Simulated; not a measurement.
LaMg: the effect of target pressure

LaMg:

```xyz
2
Lattice="3.9650 0.0000 0.0000 0.0000 3.9650 0.0000 0.0000 0.0000 3.9650" Properties=species:S:1:pos:R:3 pbc="T T T"
La    1.9825    1.9825    1.9825
Mg    0.0000    0.0000    0.0000
```

Alike in all runs:

```yaml
Program: an electronic-structure code
Task: relaxation of cell and atoms
Functional: PBEsol
Potentials_or_basis: built-in PAW
Cutoff: "420 eV (not typed: the program's choice for these potentials)"
k_mesh: 7 × 7 × 7
Occupations: fermi-dirac, width 0.05 eV
Spin: no spin polarisation
```

Each run relaxes the cell or the atoms first.

One run gave: relaxed volume 30.04 Å³/atom. Which target pressure did it use?
A. 2 GPa
B. 0 GPa
C. 20 GPa
D. 10 GPa
E. 5 GPa

B.

```csv
target pressure,relaxed volume (Å³/atom)
0 GPa,30.04
2 GPa,28.56
5 GPa,26.83
10 GPa,24.69
20 GPa,21.77
30 GPa,19.71
```

Caveats: the plane-wave basis is chosen anew once the cell has moved, so the energies of steps on either side of that aren't comparable; the PAW data sets come from PBE, with cores solved anew for the run's functional, which leaves a small shift of forces and pressure; the volume moved by over 15 % (some runs).

Timing: 6 timed runs behind this (PBEsol cell relaxation; inputs of 2 atoms) took 2.9 to 6.1 s of wall time each (median 4.5 s), on 2 threads of Arm Neoverse V1. Launch command: `dft run input.yaml --threads 2 --pin off --max-ram 5632MiB --backend cpu --events-out ev --progress --plain --runs-dir out`. The hosts were shared, and the program was a development build.
